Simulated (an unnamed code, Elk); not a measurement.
Density of states of Sb

```
Sb
1.0
     3.16000    0.00000    0.00000
     0.00000    3.16000    0.00000
     0.00000    0.00000    3.16000
Sb
1
Direct
  0.00000 0.00000 0.00000
```

The conventional cell has a = 3.160 Å, b = 3.160 Å, c = 3.160 Å, α = 90.00°, β = 90.00°, γ = 90.00°. Sb (atom 1) has 6 Sb at 3.16 Å as nearest neighbours.

The cell is COD entry 9013008, as deposited and not checked against the literature; nothing was relaxed.

No spin–orbit coupling, which matters for the heavy atoms here.

All numbers below come from DFT, PBE, all-electron APW+lo, Dirac cores, scalar-relativistic bands (Elk 11.2.3 with local patches).

The runs use a Γ-centred 9×9×9 k mesh, Fermi–Dirac smearing of 0.0272 eV, R·Kmax = 8 on the mean sphere radius, lmax = 10, no spin polarisation; the unnamed code's LAPW agrees with Elk's plain run of this crystal in finding no gap (where the two part, Elk's levels and gaps are left out).

Which of the resolved shells contributes most within 0.3 eV of the Fermi level?

Sb p, with 47 % of all states there; Sb s follows with 7 %.

Tabulate the density of states.

States per eV and cell, averaged over 0.6 eV, from -5.5 to 3.5 eV, with energies (bin centres) from the Fermi level; empty bins are left out. The partial columns, the largest 4 alone, are parts inside the muffin-tin spheres by angular momentum, or the part between the spheres (interstitial), summed over atoms of an element.
```csv
E (eV),total,Sb p,interstitial,Sb s,Sb d
-5.3,0.03,0.01,0.01,0.01,0.00
-4.8,0.20,0.08,0.11,0.00,0.00
-4.2,0.38,0.16,0.21,0.01,0.00
-3.6,0.64,0.28,0.33,0.01,0.01
-3.0,0.83,0.38,0.42,0.02,0.01
-2.4,0.78,0.37,0.38,0.02,0.01
-1.9,0.78,0.37,0.36,0.03,0.02
-1.3,0.64,0.31,0.29,0.03,0.02
-0.7,0.57,0.27,0.25,0.03,0.02
-0.1,0.59,0.28,0.25,0.04,0.02
0.5,0.49,0.23,0.20,0.03,0.02
1.0,0.52,0.25,0.21,0.04,0.02
1.6,0.57,0.28,0.23,0.04,0.02
2.2,0.57,0.28,0.23,0.04,0.02
2.8,0.73,0.33,0.33,0.03,0.04
3.3,0.78,0.35,0.36,0.02,0.04
```

Wall time of the runs: unnamed code, 5.5 s on one thread (processor not recorded). Some hosts were shared, so the times are rough. The unnamed code was a development build.
